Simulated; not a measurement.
## Band structure of MnAlGe

```xyz
6
Lattice="3.9140 0.0000 0.0000 0.0000 3.9140 0.0000 0.0000 0.0000 5.9330" Properties=species:S:1:pos:R:3 pbc="T T T"
Mn    0.0000    0.0000    0.0000
Mn    1.9570    1.9570    0.0000
Al    1.9570    0.0000    4.3133
Al    0.0000    1.9570    1.6197
Ge    1.9570    0.0000    1.6612
Ge    0.0000    1.9570    4.2718
```

Atoms are numbered in the order listed.

The cell is COD entry 9008318, as deposited and not checked against the literature; nothing was relaxed.

Other magnetic orders may lie lower; this is the state that the run reached.

The calculation used an electronic-structure code, DFT, PBE, all-electron LAPW, scalar-relativistic.

Numerical set-up: a Γ-centred 7×7×5 k mesh, Fermi–Dirac smearing of 0.05 eV, basis error target 1 meV/atom, spin-polarised from start moments Mn1 4, Mn2 4 μB, ending with a cell moment of 3.46 μB.

Points in fractions of the reciprocal vectors of this cell: Γ (0, 0, 0), X (0, 0.5, 0), M (0.5, 0.5, 0), Z (0, 0, 0.5), R (0, 0.5, 0.5), A (0.5, 0.5, 0.5). The path joins them by straight lines in the order Γ–X–M–Γ–Z–R–A–Z–X; legs that retrace an earlier one aren't tabulated. Energies are in eV from the Fermi level.

Q: Is there a gap?

A: none: bands cross the Fermi level, a metal.

Q: List the levels between -20 and 6.5 eV at the symmetry points.

A: 
Γ spin-up: -12.01, -9.24, -6.40, -5.35, -3.79 (×2), -2.83, -2.55 (×2), -1.73, -1.65, -1.43, -1.40 (×2), -0.91, 0.47, 0.70, 2.71 (×2), 3.31, 3.91, 3.95, 4.16 (×2), 5.13
Γ spin-down: -11.99, -9.26, -6.24, -4.53, -2.86 (×2), -2.54 (×2), -2.08, -1.20, -0.79, -0.76, 0.43 (×2), 0.66, 1.50, 1.54, 3.53 (×2), 3.92, 4.14, 4.31 (×2), 4.40, 5.93
X spin-up: -9.92 (×2), -6.46 (×2), -4.35 (×2), -2.73 (×2), -2.27 (×2), -2.08 (×2), -1.46 (×2), -0.93 (×2), 1.08 (×2), 2.90 (×2), 4.63 (×2), 4.86 (×2)
X spin-down: -9.91 (×2), -6.33 (×2), -4.06 (×2), -2.00 (×2), -1.21 (×2), -1.00 (×2), 0.10 (×2), 0.55 (×2), 1.47 (×2), 3.44 (×2), 5.06 (×2), 5.14 (×2)
M spin-up: -8.76 (×2), -6.20 (×2), -5.21 (×2), -3.17 (×2), -2.74 (×2), -2.51 (×2), -1.89 (×2), -1.14 (×2), 0.14 (×2), 0.77 (×2), 2.70 (×2)
M spin-down: -8.77 (×2), -6.05 (×2), -4.76 (×2), -3.15 (×2), -2.70 (×2), -1.74 (×2), 0.29 (×2), 0.81 (×2), 1.12 (×2), 1.97 (×2), 3.28 (×2)
Z spin-up: -11.09, -10.99, -5.58, -4.15, -4.07 (×2), -2.82, -2.26, -2.12, -1.73 (×2), -1.50, -1.35 (×2), -0.91, 0.47, 0.71 (×2), 1.75, 2.36, 2.44, 4.37, 4.46
Z spin-down: -11.03, -11.03, -4.79, -3.84, -3.35 (×2), -2.12, -2.08, -1.79, -1.63 (×2), -0.52, 0.41 (×2), 1.50, 1.54, 1.58 (×2), 2.34, 2.47, 3.45, 4.31, 5.16
R spin-up: -9.63 (×2), -7.54 (×2), -3.00 (×2), -2.82 (×2), -2.53 (×2), -2.21 (×2), -1.58 (×2), 0.60 (×2), 1.63 (×2), 2.21 (×2), 3.21 (×2), 3.58 (×2), 4.67 (×2)
R spin-down: -9.63 (×2), -7.46 (×2), -2.16 (×2), -1.96 (×2), -1.51 (×2), -1.35 (×2), 0.07 (×2), 1.13 (×2), 2.21 (×2), 2.73 (×2), 3.58 (×2), 4.09 (×2), 5.27 (×2)
A spin-up: -8.70 (×2), -5.51 (×2), -5.47 (×2), -4.77 (×2), -2.78 (×2), -2.23 (×2), -1.89 (×2), -1.14 (×2), 0.81 (×2), 2.69 (×2), 4.27 (×2), 4.67 (×2), 6.40 (×2)
A spin-down: -8.69 (×2), -5.35 (×2), -5.28 (×2), -4.77 (×2), -1.92 (×2), -1.32 (×2), 0.29 (×2), 0.81 (×2), 1.87 (×2), 2.69 (×2), 4.79 (×2), 5.19 (×2)

The run behind this (6 atoms in its input) took 58 s on 2 threads (processor not recorded). The program was a development build.
